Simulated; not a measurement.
# ZnS (Wurtzite-4H) (P6_3mc): notebook

The runs below take ZnS (Wurtzite-4H) through single point, equation of state, with SVWN5.

Program: an electronic-structure code. These are calculated values, not measurements. Logs are shortened: lines on timing, memory, paths and dates and some standing lists are left out, and cuts for length are marked.

## Step 1: Starting point

Symmetry: P6_3mc, No. 186, hexagonal system. The conventional cell has a = 3.823 Å, b = 3.823 Å, c = 12.520 Å, α = 90.00°, β = 90.00°, γ = 120.00°. Zn (site symmetry 3m) is surrounded by 4 S at 2.34 to 2.35 Å. Zn (site symmetry 3m) has 4 S at 2.34 to 2.35 Å as nearest neighbours. S (site symmetry 3m) has 4 Zn at 2.34 to 2.35 Å as nearest neighbours. S (site symmetry 3m) is surrounded by 4 Zn at 2.34 to 2.35 Å.

## Step 2: Single point, SVWN5, 18.62 Å³/atom (volume scaled by 0.94)

Contents of input.yaml:

```yaml
crystal:
  lattice:
    - [3.7446638178, 0.0, 0.0]
    - [-1.8723319089, 3.2429739948, 0.0]
    - [0.0, 0.0, 12.2644180811]
  atoms:
    - { symbol: Zn, position: [0.6666666667, 0.3333333333, 0.75] }
    - { symbol: Zn, position: [0.3333333333, 0.6666666667, 0.25] }
    - { symbol: Zn, position: [0.0, 0.0, 0.5] }
    - { symbol: Zn, position: [0.0, 0.0, 0.0] }
    - { symbol: S, position: [0.6666666667, 0.3333333333, 0.9375] }
    - { symbol: S, position: [0.3333333333, 0.6666666667, 0.4375] }
    - { symbol: S, position: [0.0, 0.0, 0.6875] }
    - { symbol: S, position: [0.0, 0.0, 0.1875] }
hamiltonian:
  xc: { exchange: slater, correlation: vwn5 }
  pseudopotentials: { kind: paw }
kpoints:
  mp_grid: { grid: [8, 8, 3] }
scf:
  occupations: { method: fermi_dirac, width: 0.05 }
output:
  forces: true
  stress: true
  eigenvalues: true
  write_density: true
  write_potential: true
  elf: true
  volumetric_format: npy
```

Potentials or basis: built-in PAW.

Command:

```
$ dft run input.yaml --threads 2 --pin off --max-ram 5120MiB --backend cpu --events-out ev --progress --plain --runs-dir out
```

The program printed:

```text
Warning: RAYON_NUM_THREADS=2 ignored (pool sized by the plan → 2); use --threads N
Engine: dft, aarch64-unknown-linux-gnu
Pseudopotentials: kind: paw
Pseudopotential: Zn, paw, valence charge 12, recommended cutoff 420 eV (normal), Zn.paw
Pseudopotential: S, paw, valence charge 6, recommended cutoff 420 eV (normal), S.paw
Functional definition: unnamed
  exchange = slater_x
  correlation = vwn5_c
Crystal: 8 atoms, lattice volume = 148.937 Å³
Basis set: ecut = 420 eV, 2921 PW (Γ)
Bands: 44, of which v1, the nominal top of the filled ones, is band 36 counted from 1 (35 counted from 0)
Symmetry: 12 space group operations
Space group: P63mc (ITA 186), of the structure as read, at distance tolerance 5.3e-5 Å
k-points: 20 of 192 (time reversal used)
Non-local potential: Zn, projectors of the file, l = 0: 2, l = 1: 2, l = 2: 3, l = 3: 1
Non-local potential: S, projectors of the file, l = 0: 2, l = 1: 2, l = 2: 2
PAW form: soft (Blöchl's): semilocal exchange-correlation on the pseudo side does not see the compensation charge
PAW frozen core: Zn, regenerated for the run's functional, and the local potential with it (the file was generated under x = pbe(κ = 0.804, μ = 0.2195149727645171), c = pbe(β = 0.06672455060314922))
PAW frozen core: S, regenerated for the run's functional, and the local potential with it (the file was generated under x = pbe(κ = 0.804, μ = 0.2195149727645171), c = pbe(β = 0.06672455060314922))
PAW one-centre angular grid: Zn, 590 points (default); XC on 64 Gauss nodes
PAW one-centre angular grid: S, 110 points (default); XC on 64 Gauss nodes
Initial density: superposition of atomic densities (neutral atoms: chi_scale 0, normalization atom), corrected by the library's trained network
Initial wavefunctions: pseudopotential atomic-orbital guess
Functional: x = slater, c = vwn5
SCF iter   1: F=—  HF=-16471.735878 eV  |F-HF|=—  |Δ(HF+E_count)|=         —  Δρ=6.99e-3  dr2=6.46e-2  ethr=1.77e-3  ⟨swp⟩=9.4  Hψ=4267  notcnv=0
preconditioner: auto → Resta (q_TF=auto, 2.417 Å⁻¹)  ε∞=6.7  [insulator: Δε(μ)=2.093 eV  Ē_g=10.819 eV  σ=0.050 eV  W_gap=1.00  n_scr=38 (ndim 8)  ℏωp=25.8 eV  f_vac=0.024  D(μ)=0.00/eV (n_scr^D=0)  ε∞_Penn≈6.7]
SCF iter   2: F=—  HF=-16471.719375 eV  |F-HF|=—  |Δ(HF+E_count)|=   1.65e-2  Δρ=3.26e-3  dr2=1.71e-2  ethr=8.97e-5  ⟨swp⟩=2.2  Hψ=1706  notcnv=0  defer=4
SCF iter   3: F=—  HF=-16471.715870 eV  |F-HF|=—  |Δ(HF+E_count)|=   3.50e-3  Δρ=2.21e-3  dr2=3.69e-3  ethr=2.38e-5  ⟨swp⟩=2.0  Hψ=1573  notcnv=0  defer=4
SCF iter   4: F=—  HF=-16471.713837 eV  |F-HF|=—  |Δ(HF+E_count)|=   2.03e-3  Δρ=4.45e-4  dr2=2.20e-4  ethr=5.13e-6  ⟨swp⟩=2.0  Hψ=1470  notcnv=0  defer=4
SCF iter   5: F=—  HF=-16471.713824 eV  |F-HF|=—  |Δ(HF+E_count)|=   1.30e-5  Δρ=8.73e-5  dr2=1.86e-5  ethr=3.05e-7  ⟨swp⟩=2.4  Hψ=1522  notcnv=0  defer=4
SCF iter   6: F=—  HF=-16471.713826 eV  |F-HF|=—  |Δ(HF+E_count)|=   1.21e-6  Δρ=3.70e-5  dr2=1.92e-6  ethr=2.58e-8  ⟨swp⟩=2.2  Hψ=1518  notcnv=0  defer=4
SCF iter   7: F=—  HF=-16471.713826 eV  |F-HF|=—  |Δ(HF+E_count)|=   4.64e-7  Δρ=1.39e-5  dr2=1.79e-7  ethr=2.67e-9  ⟨swp⟩=2.0  Hψ=1456  notcnv=0  defer=4
SCF iter   8: F=-16471.713826 eV  HF=-16471.713826 eV  |F-HF|=6.84e-8  |Δ(HF+E_count)|=   6.45e-8  Δρ=7.19e-6  dr2=4.82e-8  ethr=1.39e-10  ⟨swp⟩=12.7  Hψ=6466  notcnv=0
SCF 1 converged in 8 iterations: F = -16471.713826 eV  dr2 = 4.82e-8
SCF converged after 8 iterations
Free energy (F): -16471.713826 eV
Harris-Foulkes:  -16471.713826 eV  (|F-HF|=6.84e-8)
Internal energy: -16471.713826 eV  (E = F + TS)
E sigma→0 (E₀):  -16471.713826 eV
Fermi energy:    7.400620 eV
--- Per-component energies (eV) ---
  E_band       = 33.374039
  E_kinetic    = 960.903113
  E_local      = -8038.038273  (includes V_loc(G=0)·N_el)
  E_nonlocal   = 2584.032356
  E_hartree    = 3353.959966
  E_xc         = -930.666277
  E_vxc        = -569.375177  (∫ρ·V_xc dr)
  E_paw        = -9300.597598  (= ΣΔE_a)
  E_vpaw       = -1612.067027  (= ΣTr[D̂ρ^β])
  E_aug_tail   = -0.001469  (compensation charges beyond the density's cutoff)
  E_ewald      = -5108.156611
  E_core_change = 6.850968  (= ΣΔE_core)
  E_smearing   = -0.000000  (= −TS)
  E_closure    = 0.000000  (closes the sum)
  Σ components = -16471.713826   (vs F -16471.713826, Δ=0.00e0)
--- Forces (eV/Å), atoms counted from 1 ---
  atom   1  Zn     0.00000000     0.00000000     0.00704012
  atom   2  Zn     0.00000000    -0.00000000     0.00704012
  atom   3  Zn     0.00000000     0.00000000     0.03516233
  atom   4  Zn     0.00000000    -0.00000000     0.03516233
  atom   5  S      0.00000000     0.00000000     0.01244912
  atom   6  S      0.00000000    -0.00000000     0.01244912
  atom   7  S      0.00000000    -0.00000000    -0.05464628
  atom   8  S      0.00000000     0.00000000    -0.05464628
  max |Σ_I F_I| component: 1.06e-5 eV/Å
--- Stress (GPa, compression-positive) ---
       -0.194301       0.000000      -0.000000
       -0.000000      -0.194301       0.000000
        0.000000       0.000000      -0.319323
  P = ⅓ Tr σ = -0.2360 GPa (-2.360 kbar)
--- Band table (eV; the first three rows and the last of 20) ---
  k-point 0: bands = ["-7.2736", "-6.8007", "-6.7890", "-6.2110", "-0.4472", "-0.4426", "-0.4426", "-0.4342", "-0.4191", "-0.4013", "-0.4013", "-0.3741", "-0.3741", "-0.3362", "-0.3362", "0.0779", "0.0779", "0.0861", "0.0861", "0.1212", "0.1212", "0.1396", "0.1396", "0.3057", "0.5237", "3.2197", "3.2394", "5.3160", "5.3160", "5.7588", "5.7588", "5.7786", "5.7786", "6.2429", "6.2891", "6.2891", "8.4443", "9.3748", "9.6252", "9.8817", "12.4132", "12.4132", "12.5336", "12.7372"]
  k-point 1: bands = ["-7.2141", "-7.0446", "-6.5194", "-6.2975", "-0.4552", "-0.4517", "-0.4354", "-0.4354", "-0.4170", "-0.4170", "-0.3594", "-0.3594", "-0.3426", "-0.3426", "-0.3174", "-0.0653", "0.0801", "0.0801", "0.0842", "0.0842", "0.1258", "0.1258", "0.1350", "0.1350", "1.1451", "2.0970", "4.4507", "5.3738", "5.3738", "5.5358", "5.5358", "5.6134", "6.0181", "6.0181", "6.2139", "6.2139", "8.9545", "9.4324", "9.5154", "9.6880", "12.4218", "12.4423", "12.5012", "12.5012"]
  k-point 2: bands = ["-7.1560", "-6.7025", "-6.6907", "-6.1450", "-0.4622", "-0.4528", "-0.4331", "-0.4231", "-0.4195", "-0.3728", "-0.3629", "-0.3473", "-0.3455", "-0.3247", "-0.3019", "0.0554", "0.0622", "0.0676", "0.0943", "0.0961", "0.1195", "0.1230", "0.1466", "0.3714", "0.6865", "3.1851", "3.2044", "4.4861", "5.0391", "5.0439", "5.0886", "5.3915", "5.5473", "5.5597", "6.0932", "6.1445", "9.2600", "10.1045", "10.3075", "10.5986", "11.9152", "12.0311", "12.2656", "12.7061"]
  k-point 19: bands = ["-6.0259", "-5.9928", "-5.9127", "-5.8867", "-0.3884", "-0.3778", "-0.2926", "-0.2641", "-0.2460", "-0.2296", "-0.1780", "-0.1450", "-0.0493", "-0.0400", "-0.0020", "0.0238", "0.0737", "0.0816", "0.1084", "0.1275", "0.3400", "0.3725", "0.4344", "0.4621", "1.1513", "1.2068", "1.4426", "1.5145", "2.6802", "2.8023", "3.3778", "3.5743", "3.8869", "4.2949", "4.6484", "4.6553", "10.4696", "10.5248", "11.0715", "11.5889", "12.1314", "12.2366", "12.4665", "12.8717"]
```

It took 8.7 s on 2 threads of Arm Neoverse V2, shared host; peak memory 0.4 GiB.

What came out:

* Free energy: -16471.7138 eV
* Pressure: -0.2 GPa
* Largest force: 0.055 eV/Å
* Band gap on the k mesh: 2.16 eV, direct

Caveat: odd divisions of the mesh miss points on the zone boundary, where band edges often lie, so the gap on the mesh can be too wide; the PAW data sets come from PBE, with cores solved anew for the run's functional, which leaves a small shift of forces and pressure.

## Step 3: Single point, SVWN5, 19.01 Å³/atom (volume scaled by 0.96)

Edit input.yaml of step 2 so:

```diff
@@ -2,5 +2,5 @@
   lattice:
-    - [3.7446638178, 0.0, 0.0]
-    - [-1.8723319089, 3.2429739948, 0.0]
-    - [0.0, 0.0, 12.2644180811]
+    - [3.7710355586, 0.0, 0.0]
+    - [-1.8855177793, 3.2658125923, 0.0]
+    - [0.0, 0.0, 12.3507900682]
   atoms:
```

Potentials or basis: built-in PAW.

Command:

```
$ dft run input.yaml --threads 2 --pin off --max-ram 5120MiB --backend cpu --events-out ev --progress --plain --runs-dir out
```

Run time: 8.5 s. Hardware: 2 threads of Arm Neoverse V2, shared host; peak memory 0.4 GiB.

The run converged. Its results:

| Item | Value |
| --- | --- |
| Free energy | -16471.6918 eV |
| Pressure | -2.0 GPa |
| Largest force | 0.049 eV/Å |
| Band gap on the k mesh | 2.06 eV, direct |

Caveat: odd divisions of the mesh miss points on the zone boundary, where band edges often lie, so the gap on the mesh can be too wide; the PAW data sets come from PBE, with cores solved anew for the run's functional, which leaves a small shift of forces and pressure.

## Step 4: Single point, SVWN5, 19.41 Å³/atom (volume scaled by 0.98)

Edit input.yaml of step 3 so:

```diff
@@ -2,5 +2,5 @@
   lattice:
-    - [3.7710355586, 0.0, 0.0]
-    - [-1.8855177793, 3.2658125923, 0.0]
-    - [0.0, 0.0, 12.3507900682]
+    - [3.7970435223, 0.0, 0.0]
+    - [-1.8985217611, 3.2883361495, 0.0]
+    - [0.0, 0.0, 12.4359706225]
   atoms:
@@ -25,5 +25 @@
   eigenvalues: true
-  write_density: true
-  write_potential: true
-  elf: true
-  volumetric_format: npy
```

Command:

```
$ dft run input.yaml --threads 2 --pin off --max-ram 5120MiB --backend cpu --events-out ev --progress --plain --runs-dir out
```

Wall time 5.9 s (2 threads of Arm Neoverse V2, shared host); peak memory 0.39 GiB.

It converged, with:

| Item | Value |
| --- | --- |
| Free energy | -16471.6379 eV |
| Pressure | -3.5 GPa |
| Largest force | 0.044 eV/Å |
| Band gap on the k mesh | 1.97 eV, direct |

Caveat: odd divisions of the mesh miss points on the zone boundary, where band edges often lie, so the gap on the mesh can be too wide; the PAW data sets come from PBE, with cores solved anew for the run's functional, which leaves a small shift of forces and pressure.

## Step 5: Single point, SVWN5, 19.81 Å³/atom

Edit input.yaml of step 4 so:

```diff
@@ -2,5 +2,5 @@
   lattice:
-    - [3.7970435223, 0.0, 0.0]
-    - [-1.8985217611, 3.2883361495, 0.0]
-    - [0.0, 0.0, 12.4359706225]
+    - [3.8227, 0.0, 0.0]
+    - [-1.91135, 3.310555311, 0.0]
+    - [0.0, 0.0, 12.52]
   atoms:
```

Command:

```
$ dft run input.yaml --threads 2 --pin off --max-ram 5120MiB --backend cpu --events-out ev --progress --plain --runs-dir out
```

Wall time 5.8 s (2 threads of Arm Neoverse V2, shared host); peak memory 0.4 GiB.

The run converged. Its results:

```yaml
Free_energy: -16471.5554 eV
Pressure: -4.8 GPa
Largest_force: 0.039 eV/Å
Band_gap_on_the_k_mesh: 1.88 eV, direct
```

Caveat: odd divisions of the mesh miss points on the zone boundary, where band edges often lie, so the gap on the mesh can be too wide; the PAW data sets come from PBE, with cores solved anew for the run's functional, which leaves a small shift of forces and pressure.

## Step 6: Single point, SVWN5, 20.20 Å³/atom (volume scaled by 1.02)

Edit input.yaml of step 5 so:

```diff
@@ -2,5 +2,5 @@
   lattice:
-    - [3.8227, 0.0, 0.0]
-    - [-1.91135, 3.310555311, 0.0]
-    - [0.0, 0.0, 12.52]
+    - [3.8480166318, 0.0, 0.0]
+    - [-1.9240083159, 3.3324801573, 0.0]
+    - [0.0, 0.0, 12.6029163237]
   atoms:
@@ -25 +25,5 @@
   eigenvalues: true
+  write_density: true
+  write_potential: true
+  elf: true
+  volumetric_format: npy
```

Potentials or basis: built-in PAW.

Command:

```
$ dft run input.yaml --threads 2 --pin off --max-ram 5120MiB --backend cpu --events-out ev --progress --plain --runs-dir out
```

Wall time 8.4 s (2 threads of Arm Neoverse V2, shared host); peak memory 0.41 GiB.

Results (log left out):

```yaml
Free_energy: -16471.4475 eV
Pressure: -6.0 GPa
Largest_force: 0.034 eV/Å
Band_gap_on_the_k_mesh: 1.79 eV, direct
```

Caveat: odd divisions of the mesh miss points on the zone boundary, where band edges often lie, so the gap on the mesh can be too wide; the PAW data sets come from PBE, with cores solved anew for the run's functional, which leaves a small shift of forces and pressure.

## Step 7: Single point, SVWN5, 20.60 Å³/atom (volume scaled by 1.04)

Edit input.yaml of step 6 so:

```diff
@@ -2,5 +2,5 @@
   lattice:
-    - [3.8480166318, 0.0, 0.0]
-    - [-1.9240083159, 3.3324801573, 0.0]
-    - [0.0, 0.0, 12.6029163237]
+    - [3.873004453, 0.0, 0.0]
+    - [-1.9365022265, 3.3541202452, 0.0]
+    - [0.0, 0.0, 12.6847557358]
   atoms:
@@ -25,5 +25 @@
   eigenvalues: true
-  write_density: true
-  write_potential: true
-  elf: true
-  volumetric_format: npy
```

Command:

```
$ dft run input.yaml --threads 2 --pin off --max-ram 5120MiB --backend cpu --events-out ev --progress --plain --runs-dir out
```

It took 6 s on 2 threads of Arm Neoverse V2, shared host; peak memory 0.4 GiB.

The run converged. Its results:

| Item | Value |
| --- | --- |
| Free energy | -16471.3170 eV |
| Pressure | -7.1 GPa |
| Largest force | 0.030 eV/Å |
| Band gap on the k mesh | 1.70 eV, direct |

Caveat: odd divisions of the mesh miss points on the zone boundary, where band edges often lie, so the gap on the mesh can be too wide; the PAW data sets come from PBE, with cores solved anew for the run's functional, which leaves a small shift of forces and pressure.

## Step 8: Single point, SVWN5, 20.99 Å³/atom (volume scaled by 1.06)

Edit input.yaml of step 7 so:

```diff
@@ -2,5 +2,5 @@
   lattice:
-    - [3.873004453, 0.0, 0.0]
-    - [-1.9365022265, 3.3541202452, 0.0]
-    - [0.0, 0.0, 12.6847557358]
+    - [3.8976739363, 0.0, 0.0]
+    - [-1.9488369681, 3.3754846444, 0.0]
+    - [0.0, 0.0, 12.7655525367]
   atoms:
```

Command:

```
$ dft run input.yaml --threads 2 --pin off --max-ram 5120MiB --backend cpu --events-out ev --progress --plain --runs-dir out
```

Wall time 6.1 s (2 threads of Arm Neoverse V2, shared host); peak memory 0.4 GiB.

Results (log left out):

```
Free energy            : -16471.1665 eV
Pressure               : -8.1 GPa
Largest force          : 0.026 eV/Å
Band gap on the k mesh : 1.62 eV, direct
```

Caveat: odd divisions of the mesh miss points on the zone boundary, where band edges often lie, so the gap on the mesh can be too wide; the PAW data sets come from PBE, with cores solved anew for the run's functional, which leaves a small shift of forces and pressure.

## Step 9: Equation of state, SVWN5

Potentials or basis: built-in PAW.

No new run: the results of the series are fitted here.

Results:

```
Equilibrium volume                        : 18.57 Å³/atom (rough: see the caveat)
Bulk modulus at fixed shape and positions : 86 GPa (rough)
```

Energy against volume, from the lowest point:
```
volume (Å³/atom)  energy (meV/atom)
          18.617               0.00
          19.013               2.75
          19.409               9.49
          19.805              19.81
          20.202              33.29
          20.598              49.60
          20.994              68.42
```

Caveat: the minimum lies near or beyond the end of the volumes run; the cell was scaled at fixed shape and fractional positions, which overstates the stiffness of a crystal with free parameters, most of all of layers and chains.
